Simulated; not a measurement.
In2Te3, 5 atoms in the cell. The structure is trigonal, space group P3m1 (No. 156). The conventional cell has a = 4.567 Å, b = 4.567 Å, c = 10.641 Å, α = 90.00°, β = 90.00°, γ = 120.00°. Te (site symmetry 3m) is surrounded by 3 In at 2.92 Å. Te (site symmetry 3m) is surrounded by 1 In at 2.70 Å. Te (site symmetry 3m) has 4 In at 2.98 to 2.99 Å as nearest neighbours. In (site symmetry 3m) has 4 Te at 2.70 to 2.99 Å as nearest neighbours. In (site symmetry 3m) is surrounded by 4 Te at 2.92 to 2.98 Å. Measurements of this composition are mostly on another form, of space group No. 44.

| Property | Result |
| --- | --- |
| Program | unnamed code |
| Task | single point |
| Functional | PBE |
| Potentials or basis | built-in PAW |
| Cutoff | 420 eV (not typed: the program's choice for these potentials) |
| k mesh | 7 × 7 × 3 |
| Occupations | fermi-dirac, width 0.05 eV |
| Spin | no spin polarisation |

Potentials or basis: built-in PAW.

Command:

```sh
$ dft run input.yaml --threads 2 --pin off --max-ram 5120MiB --backend cpu --events-out ev --progress --plain --runs-dir out
```

Hardware: 2 threads of Intel(R) Xeon(R) Processor @ 2.50GHz (Skylake/Cascade Lake) (shared host).

**Question.** How long does it take, and how much memory?

**Answer.** Run time: 25 s on 2 threads of Intel(R) Xeon(R) Processor @ 2.50GHz (Skylake/Cascade Lake), with other jobs on the host, peak memory 0.52 GiB. Counts: scf iterations 7, plane waves 3749, k points 20, bands 45.
